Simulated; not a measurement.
The system is LuSi2Rh2.

```
Lu Rh Si
1.0
    -2.00250    2.00250    4.91500
     2.00250   -2.00250    4.91500
     2.00250    2.00250   -4.91500
Lu Rh Si
1 2 2
Direct
  0.00000 0.00000 0.00000
  0.25000 0.75000 0.50000
  0.75000 0.25000 0.50000
  0.63800 0.63800 0.00000
  0.36200 0.36200 0.00000
```

| Property | Result |
| --- | --- |
| Program | unnamed code |
| Task | single point |
| Functional | PBEsol |
| Potentials or basis | built-in PAW |
| Cutoff | 420 eV (not typed: the program's choice for these potentials) |
| k mesh | 9 × 9 × 9 |
| Occupations | fermi-dirac, width 0.05 eV |
| Spin | no spin polarisation |

On this cell: pressure 6.3 GPa; largest force 3.192 eV/Å; band gap on the k mesh none (metal or under the smearing width).

The same run follows on a disturbed copy (atoms moved at random, drawn with an rms of 0.05 Å):

```
Lu Rh Si
1.0
    -2.00250    2.00250    4.91500
     2.00250   -2.00250    4.91500
     2.00250    2.00250   -4.91500
Lu Rh Si
1 2 2
Direct
  0.99271 0.98639 0.98966
  0.24184 0.74666 0.48533
  0.74752 0.25679 0.49640
  0.64472 0.64649 0.01213
  0.36688 0.36368 0.00404
```

Task: What changes?

Result: The energy (extrapolated to zero smearing) moves by +15.7 meV/atom; pressure 6.8 GPa; largest force 3.346 eV/Å; band gap on the k mesh none (metal or under the smearing width).

Forces on the atoms (eV/Å):
```
Lu   0.138  0.048  0.494
Rh   0.541  0.882 -0.087
Rh  -0.098  0.443 -0.452
Si  -0.286 -0.797 -3.237
Si  -0.295 -0.576  3.281
```

Stress tensor (GPa, compression positive):
```
 7.13 -0.04 -0.18
-0.04  8.68  0.48
-0.18  0.48  4.61
```

Caveats: the PAW data sets come from PBE, with cores solved anew for the run's functional, which leaves a small shift of forces and pressure; forces of over 1 eV/Å show positions far from the minimum, so gaps and moduli don't describe the material at rest (some runs).

Of two timed runs behind this (PBEsol single point; inputs of 5 atoms), the shorter took 21 s of wall time and the longer 1.9 min, on 2 threads of AMD EPYC 7R43 (Zen 3). Launch command: `dft run input.yaml --threads 2 --pin off --max-ram 5632MiB --backend cpu --events-out ev --progress --plain --runs-dir out`. The hosts were shared, and the program was a development build.
